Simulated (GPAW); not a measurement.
# Nb: equation of state with LDA

The system is Nb.

```xyz
1
Lattice="-1.6640 1.6640 1.6640 1.6640 -1.6640 1.6640 1.6640 1.6640 -1.6640" Properties=species:S:1:pos:R:3 pbc="T T T"
Nb    0.0000    0.0000    0.0000
```

* Program: GPAW 26.7.0
* Task: equation of state
* Functional: LDA
* Potentials or basis: JTH PAW 2.0, LDA
* Cutoff: 600 eV
* Basis: pw
* k mesh: 11 × 11 × 11
* Occupations: fermi-dirac, width 0.05 eV
* Spin: no spin polarisation
* Maxiter: 150
* Eos scales: [0.94, 0.96, 0.98, 1.0, 1.02, 1.04, 1.06]
* Data set: Nb jth

| Item | Value |
| --- | --- |
| Equilibrium volume | 17.19 Å³/atom (rough: see the caveat) |
| Bulk modulus | 188 GPa (rough) |

Energy against volume, from the lowest point:
```csv
volume (Å³/atom),energy (meV/atom)
17.322,0.00
17.691,7.72
18.060,23.40
18.428,46.81
18.797,76.97
19.165,113.22
19.534,155.30
```

It took 87 s on 1 thread of Arm Neoverse V1, on a shared host, peak memory 0.2 GiB.

Caveat: the minimum lies near or beyond the end of the volumes run; the program truncates these outside data sets.
